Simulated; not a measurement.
MnCrSb2 (P-3m1); free moments.

```
CELL_PARAMETERS angstrom
4.04971 0.00000 0.00000
-2.02486 3.50715 0.00000
0.00000 0.00000 5.67857
ATOMIC_POSITIONS crystal
Mn 0.00000 0.00000 0.00000
Cr 0.00000 0.00000 0.50000
Sb 0.33333 0.66667 0.24932
Sb 0.66667 0.33333 0.75068
```

The geometry is a structure from the Materials Project, held fixed and not relaxed.

Functional, mesh and filling: PBE, 8×8×5 k mesh, Fermi–Dirac smearing of 0.05 eV. LAPW is all-electron LAPW. Site moments are integrated in spheres about the atoms. Start moments (μB): Mn1 3.1, Cr2 2.7.

Iteration by iteration:

```tsv
iteration	Harris–Foulkes energy less the last (meV)	density residual (eV)	M (μB)	∫|m| (μB)
1	-5031.244	5.8e+01	1.7513	2.1765
2	-48853.419	1.9e+02	0.5240	0.5284
3	-300.658	5.8e+00	4.3684	4.6793
4	61.594	6.9e-01	5.1135	5.6762
5	-230.041	1.7e+00	5.1152	5.8127
6	5.810	9.9e-02	5.4951	6.2009
7	-10.049	6.3e-02	5.5988	6.3801
8	1.692	1.2e-02	5.6742	6.4830
9	-3.663	4.4e-02	5.7528	6.5703
10	1.708	8.8e-03	5.6907	6.5036
11	2.093	3.3e-03	5.7159	6.5333
12	0.756	1.2e-03	5.7477	6.5761
13	0.040	1.0e-04	5.7901	6.6332
14	0.023	8.9e-05	5.7895	6.6323
15	-0.002	3.6e-05	5.7891	6.6316
16	0.000	1.0e-05	5.7888	6.6315
17	0.000	1.5e-06	5.7884	6.6308
18	0.000	2.4e-07	5.7884	6.6306
19	0.000	9.7e-08	5.7882	6.6304
20	0.000	8.8e-09	5.7882	6.6304
```

Site moments (μB): Mn1 3.16, Cr2 2.83, Sb3 -0.16, Sb4 -0.16. Cell moment 5.79 μB.

The runs typed with the search for lower states off end where their start leads. Spin–orbit coupling is left out although heavy atoms are present. These are results for the start and cell typed. The real compound can order otherwise, in a larger cell, or not at all, since semilocal functionals at zero temperature often overstate magnetism.

Time and hardware: the run behind this (4 atoms in its input) needed 58 s (wall time) on 2 threads of Intel Xeon Platinum 8375C (Ice Lake), with a peak memory of 0.91 GiB. Command: `dft run input.yaml --threads 2 --pin off --max-ram 6144MiB --backend cpu --events-out ev --progress --plain --runs-dir out`. The host was shared with other jobs. The program was a development build.
